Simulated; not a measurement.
A crystal relaxed with r2SCAN has space group R-3m:H (No. 166) and a = 6.132 Å, c = 11.898 Å.

```json
{"atom": "Xx", "site": "18h", "x": "0.2300", "y": "0.4601", "z": "0.7850"}
{"atom": "Xx", "site": "18h", "x": "0.5163", "y": "0.4837", "z": "0.3054"}
{"atom": "As", "site": "6c", "x": "0.3333", "y": "0.6667", "z": "0.2670"}
```

The r2SCAN gap is indirect, 2.88 eV (T to L), below the direct gap of 2.97 eV at T. The HSE06 gap is indirect, 3.40 eV (T to L), below the direct gap of 3.55 eV at T. Meshes: r2SCAN 6×6×6, HSE06 4×4×4. r2SCAN's ε∞ is 7.4 along x and y, 7.5 along z.

Task: Which element is Xx?
A. B
B. In
C. Tl
D. Al

Result: A. Xx is B: a 14-atom cell of B6As (R-3m) from a materials database. B has 6 B at 1.77–1.90 Å; B has 5 B at 1.73–1.81 Å and 1 As at 2.00 Å; As has 3 B at 2.00 Å and 1 As at 2.39 Å.

Calculated for a static, non-magnetic cell.

The runs are scalar-relativistic, without spin-orbit coupling.

The meshes of the hybrids are coarse, so their gaps aren't converged to the digits shown.

For a response run the program warns that the ground state's bands aren't all converged, so ε∞ carries an extra error.

Time and hardware: 7 timed runs behind this (inputs of 14 atoms) needed 11 s to 1.8 min of wall time each (median 32 s), on one NVIDIA H100 GPU, with 2 threads of AMD EPYC 7R13 (Zen 3). Among them: r2SCAN single point, 11 s; r2SCAN relaxation, 32 s; HSE06 single point, 1.8 min. This isn't a like-for-like benchmark. The hosts were shared, and the program was a development build.
